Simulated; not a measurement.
## Cost of a DFT run on KLiB₂H₈

```yaml
crystal:
  lattice:
    - [7.897351, 0.0, 0.0]
    - [0.0, 4.405368, 0.0]
    - [0.0, 0.0, 14.092645]
  atoms:
    - { symbol: K, position: [0.340238, 0.25, 0.129191] }
    - { symbol: K, position: [0.840238, 0.25, 0.370809] }
    - { symbol: K, position: [0.659762, 0.75, 0.870809] }
    - { symbol: K, position: [0.159762, 0.75, 0.629191] }
    - { symbol: Li, position: [0.18825, 0.25, 0.862406] }
    - { symbol: Li, position: [0.68825, 0.25, 0.637594] }
    - { symbol: Li, position: [0.81175, 0.75, 0.137594] }
    - { symbol: Li, position: [0.31175, 0.75, 0.362406] }
    - { symbol: B, position: [0.246028, 0.25, 0.453129] }
    - { symbol: B, position: [0.746028, 0.25, 0.046871] }
    - { symbol: B, position: [0.753972, 0.75, 0.546871] }
    - { symbol: B, position: [0.253972, 0.75, 0.953129] }
    - { symbol: B, position: [0.929443, 0.25, 0.762401] }
    - { symbol: B, position: [0.429443, 0.25, 0.737599] }
    - { symbol: B, position: [0.070557, 0.75, 0.237599] }
    - { symbol: B, position: [0.570557, 0.75, 0.262401] }
    - { symbol: H, position: [0.334401, 0.473936, 0.469569] }
    - { symbol: H, position: [0.834401, 0.026064, 0.030431] }
    - { symbol: H, position: [0.665599, 0.973936, 0.530431] }
    - { symbol: H, position: [0.165599, 0.526064, 0.969569] }
    - { symbol: H, position: [0.665599, 0.526064, 0.530431] }
    - { symbol: H, position: [0.165599, 0.973936, 0.969569] }
    - { symbol: H, position: [0.334401, 0.026064, 0.469569] }
    - { symbol: H, position: [0.834401, 0.473936, 0.030431] }
    - { symbol: H, position: [0.197429, 0.25, 0.37084] }
    - { symbol: H, position: [0.697429, 0.25, 0.12916] }
    - { symbol: H, position: [0.802571, 0.75, 0.62916] }
    - { symbol: H, position: [0.302571, 0.75, 0.87084] }
    - { symbol: H, position: [0.122817, 0.25, 0.506563] }
    - { symbol: H, position: [0.622817, 0.25, 0.993437] }
    - { symbol: H, position: [0.877183, 0.75, 0.493437] }
    - { symbol: H, position: [0.377183, 0.75, 0.006563] }
    - { symbol: H, position: [0.99006, 0.480333, 0.797682] }
    - { symbol: H, position: [0.49006, 0.019667, 0.702318] }
    - { symbol: H, position: [0.00994, 0.980333, 0.202318] }
    - { symbol: H, position: [0.50994, 0.519667, 0.297682] }
    - { symbol: H, position: [0.00994, 0.519667, 0.202318] }
    - { symbol: H, position: [0.50994, 0.980333, 0.297682] }
    - { symbol: H, position: [0.99006, 0.019667, 0.797682] }
    - { symbol: H, position: [0.49006, 0.480333, 0.702318] }
    - { symbol: H, position: [0.776601, 0.25, 0.776646] }
    - { symbol: H, position: [0.276601, 0.25, 0.723354] }
    - { symbol: H, position: [0.223399, 0.75, 0.223354] }
    - { symbol: H, position: [0.723399, 0.75, 0.276646] }
    - { symbol: H, position: [0.955028, 0.25, 0.676304] }
    - { symbol: H, position: [0.455028, 0.25, 0.823696] }
    - { symbol: H, position: [0.044972, 0.75, 0.323696] }
    - { symbol: H, position: [0.544972, 0.75, 0.176304] }
kpoints:
  mp_grid: { grid: [4, 6, 2] }
scf:
  occupations: { method: fermi_dirac, width: 0.02 }
hamiltonian:
  xc: pbe
  pseudopotentials: { kind: paw, frozen_core: stored }
output:
  forces: true
  stress: true
  populations: true
  efg:
    quadrupole_moments_barn: { K: 0.0603, Li: -0.0401, B: 0.04059, H: 0.00285783 }
    contact_densities: true
```

```sh
dft run input.yaml --threads 1 --pin off --max-ram 2560MiB --backend cpu --events-out ev --progress --plain --runs-dir out
```

It runs on 1 thread of AMD EPYC 9R14 (Zen 4) (x86_64; 16 cores open to the job, memory cap 2.5 GiB, no GPU), a shared host with a load of 0.5 a core.

Question: Estimate the wall time and the peak memory.

Answer: About 66 s of wall time (66 s of CPU time) and 1.3 GiB. The run holds 104 valence electrons in 100 bands, about 9591 plane waves a k-point and 24 irreducible k-points, and took 6 SCF iterations. Times on a shared host vary by tens of per cent.
